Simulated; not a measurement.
CsCl: levels along high-symmetry lines

```
Cs Cl
1.0
     0.00000    3.51000    3.51000
     3.51000    0.00000    3.51000
     3.51000    3.51000    0.00000
Cs Cl
1 1
Direct
  0.00000 0.00000 0.00000
  0.50000 0.50000 0.50000
```

Atoms are numbered in the order listed.

Conventional cell: a = 7.020 Å, b = 7.020 Å, c = 7.020 Å, α = 90.00°, β = 90.00°, γ = 90.00°. Cs (atom 1) has 6 Cl at 3.51 Å as nearest neighbours. Around Cl (atom 2) lie 6 Cs at 3.51 Å.

The cell comes from COD entry 9008620, which wasn't checked; take it as a given geometry.

Level of theory: DFT, PBE, all-electron LAPW, Dirac equation with spin-orbit coupling.

Sampling and basis: a Γ-centred 8×8×8 k mesh, Fermi–Dirac smearing of 0.02 eV, basis error target 0.25 meV/atom, no spin polarisation.

Points in fractions of the reciprocal vectors of this cell: Γ (0, 0, 0), X (0.5, 0, 0.5), U (0.625, 0.25, 0.625), K (0.375, 0.375, 0.75), L (0.5, 0.5, 0.5), W (0.5, 0.25, 0.75). The path joins them by straight lines in the order Γ–X–U–K–Γ–L–W–X; legs that retrace an earlier one aren't tabulated. Energies are in eV from the top of the valence band.

Question: Metal or insulator at this level of theory?

Answer: An insulator or semiconductor: gap 4.83 eV, indirect from X (0.5, 0, 0.5) to Γ (the direct gap is only 0.04 eV larger).

Question: Tabulate bands 38 to 43, counted from the lowest band of the run, along the path.

Answer: 
```
k (1/Å)  point  band 38  band 39  band 40  band 41  band 42  band 43
   0.00      Γ    -0.04    -0.04    -0.04     4.83     4.83     6.94
   0.18           -0.12    -0.04    -0.04     5.10     5.10     6.72
   0.36           -0.15    -0.04    -0.04     5.68     5.68     6.25
   0.54           -0.16    -0.03    -0.03     5.82     5.82     6.33
   0.72           -0.15    -0.01    -0.01     5.54     5.54     6.96
   0.90      X    -0.08     0.00     0.00     5.45     5.45     7.26
   0.96           -0.08    -0.01    -0.01     5.48     5.48     7.29
   1.02           -0.08    -0.04    -0.04     5.57     5.57     7.40
   1.08           -0.09    -0.09    -0.09     5.71     5.71     7.56
   1.15           -0.15    -0.09    -0.09     5.90     5.90     7.77
   1.21      U    -0.21    -0.10    -0.10     6.13     6.13     7.83
   1.32           -0.21    -0.11    -0.11     6.33     6.33     7.52
   1.43           -0.18    -0.13    -0.13     6.65     6.65     7.07
   1.54           -0.18    -0.13    -0.13     6.65     6.65     7.07
   1.65           -0.21    -0.11    -0.11     6.33     6.33     7.52
   1.76      K    -0.21    -0.10    -0.10     6.13     6.13     7.83
   1.95           -0.36    -0.11    -0.11     6.84     6.84     7.16
   2.14           -0.40    -0.11    -0.11     6.66     6.66     6.77
   2.33           -0.31    -0.10    -0.10     5.88     5.88     6.68
   2.52           -0.14    -0.07    -0.07     5.14     5.14     6.83
   2.71      Γ    -0.04    -0.04    -0.04     4.83     4.83     6.94
   2.86           -0.10    -0.08    -0.08     5.05     5.05     6.89
   3.02           -0.22    -0.17    -0.17     5.62     5.62     6.82
   3.17           -0.34    -0.28    -0.28     6.34     6.34     6.91
   3.33           -0.42    -0.36    -0.36     6.76     6.76     7.36
   3.48      L    -0.45    -0.39    -0.39     6.87     6.87     7.67
   3.61           -0.43    -0.37    -0.37     6.87     6.87     7.54
   3.74           -0.36    -0.30    -0.30     6.87     6.87     7.27
   3.86           -0.25    -0.20    -0.20     6.85     6.85     7.02
   3.99           -0.15    -0.12    -0.12     6.81     6.81     6.85
   4.12      W    -0.11    -0.08    -0.08     6.78     6.78     6.80
   4.21           -0.11    -0.07    -0.07     6.34     6.34     7.30
   4.30           -0.10    -0.07    -0.07     5.96     5.96     7.72
   4.39           -0.09    -0.05    -0.05     5.68     5.68     7.51
   4.47           -0.08    -0.02    -0.02     5.51     5.51     7.33
   4.56      X    -0.08     0.00     0.00     5.45     5.45     7.26
```

Kohn–Sham gaps of semilocal functionals usually fall short of measured ones.

The run behind this (2 atoms in its input) took 32 s on one thread (processor not recorded). The program was a development build.
